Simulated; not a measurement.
Energy ranking of SrSnP structures

Computed with DFT PBE, scalar-relativistic, plane waves, PAW. Settings: cutoff 420 eV, Γ-centred meshes no coarser than 0.19 Å⁻¹ for metals and 0.3 Å⁻¹ for insulators (2π included), Gaussian smearing.

All energies are static (0 K, no zero-point motion). Larger cells and other orderings weren't all tried, so the list isn't exhaustive. The k mesh leaves about 4 meV/atom of noise in metals. No run is spin-polarised.

```json
{"#": "1", "started from": "database cell", "space group": "P4/nmm (No. 129)", "atoms": "6", "V (Å³/atom)": "29.1", "ΔE (meV/atom)": "0", "gap on mesh (eV)": "0.00"}
{"#": "2", "started from": "sites of a reported LiBeSb cell, changed", "space group": "P6_3/mmc (No. 194)", "atoms": "6", "V (Å³/atom)": "28.8", "ΔE (meV/atom)": "285", "gap on mesh (eV)": "0.00"}
```

The lowest structure: Space group P4/nmm (No. 129), tetragonal, a = 4.390 Å, c = 9.042 Å. Sr has 5 P at 3.06–3.11 Å and 1 Sn at 3.49 Å (next Sn at 4.01 Å); Sn has 1 P at 2.48 Å; P has 1 Sn at 2.48 Å and 5 Sr at 3.06–3.11 Å. Its energy against the elements is -0.76 eV/atom. Energies over the elements count from the lowest elemental structures computed at the same level, with no empirical corrections.

```cif
data_structure
_symmetry_space_group_name_H-M 'P4/nmm:1'
_symmetry_Int_Tables_number 129
_cell_length_a 4.3905
_cell_length_b 4.3905
_cell_length_c 9.0424
_cell_angle_alpha 90.000
_cell_angle_beta 90.000
_cell_angle_gamma 90.000
_cell_volume 174.30
loop_
_atom_site_label
_atom_site_type_symbol
_atom_site_symmetry_multiplicity
_atom_site_Wyckoff_symbol
_atom_site_fract_x
_atom_site_fract_y
_atom_site_fract_z
_atom_site_occupancy
Sr1 Sr 2 c 0.00000 0.50000 0.66609 1
Sn1 Sn 2 c 0.50000 0.00000 0.94742 1
P1 P 2 c 0.00000 0.50000 0.32720 1
```

The second: Space group P6_3/mmc (No. 194), hexagonal, a = 4.703 Å, c = 9.032 Å. Around Sr lie 6 P at 3.53 Å and 6 Sn at 3.53 Å; Sn has 3 P at 2.72 Å; P has 3 Sn at 2.72 Å.

Run times: 10 of the runs behind this took 2.9 s to 2.5 min of wall time each (median 28 s), on 1 to 4 threads of various Arm Neoverse and Intel Xeon processors (where recorded). Some hosts were shared, and the program was a development build.
